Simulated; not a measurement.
Notes on K₂PtCl₆

```yaml
crystal:
  lattice:
    - [0.00000, 4.87873, 4.87873]
    - [4.87873, 0.00000, 4.87873]
    - [4.87873, 4.87873, 0.00000]
  atoms:
    - { symbol: Pt, position: [0.00000, 0.00000, 0.00000] }
    - { symbol: K, position: [0.25000, 0.25000, 0.25000] }
    - { symbol: K, position: [0.75000, 0.75000, 0.75000] }
    - { symbol: Cl, position: [0.76346, 0.23654, 0.23654] }
    - { symbol: Cl, position: [0.23654, 0.76346, 0.23654] }
    - { symbol: Cl, position: [0.23654, 0.76346, 0.76346] }
    - { symbol: Cl, position: [0.76346, 0.23654, 0.76346] }
    - { symbol: Cl, position: [0.23654, 0.23654, 0.76346] }
    - { symbol: Cl, position: [0.76346, 0.76346, 0.23654] }
```

The numbers come from plane-wave PAW DFT: r2SCAN, no spin polarisation, 500 eV, 5×5×5 Γ-centred k points, fermi-dirac occupations (width 0.1 eV). Nothing was relaxed.

Task: Is there a gap, and of what kind?

Result: The gap is 2.15 eV, direct at the points sampled. A semilocal functional usually gives too small a gap.

Task: What is the character of the valence top and the conduction bottom?

Result: Within 0.7 eV of the edges, the states project mainly on Cl p (82 %) and Pt d (17 %) below the gap and on Cl p (55 %) and Pt d (39 %) above it.

Task: What does the stress say?

Result: The pressure is 1.2 GPa (compression positive), so with the atoms held at these fractions the cell would first expand.

Task: How is the charge shared?

Result: Bader charges in e: K +0.89, Pt +1.08, Cl -0.48. In the mean Pt gives up most and Cl takes most.

Task: What is the formation energy?

Result: -1.46 eV an atom against the elements' usual phases (free molecules for gases, crystals otherwise, with no correction for O₂ or N₂), so it is bound against them; other compounds may still compete. Relaxing would lower it.

Origin: a database entry at a rescaled volume. Caveats: no spin-orbit coupling, which can shift this gap by tenths of an eV.

Run time: the run behind this (9 atoms in its input) took 81 s of wall time on one thread (processor not recorded). The program was a development build.
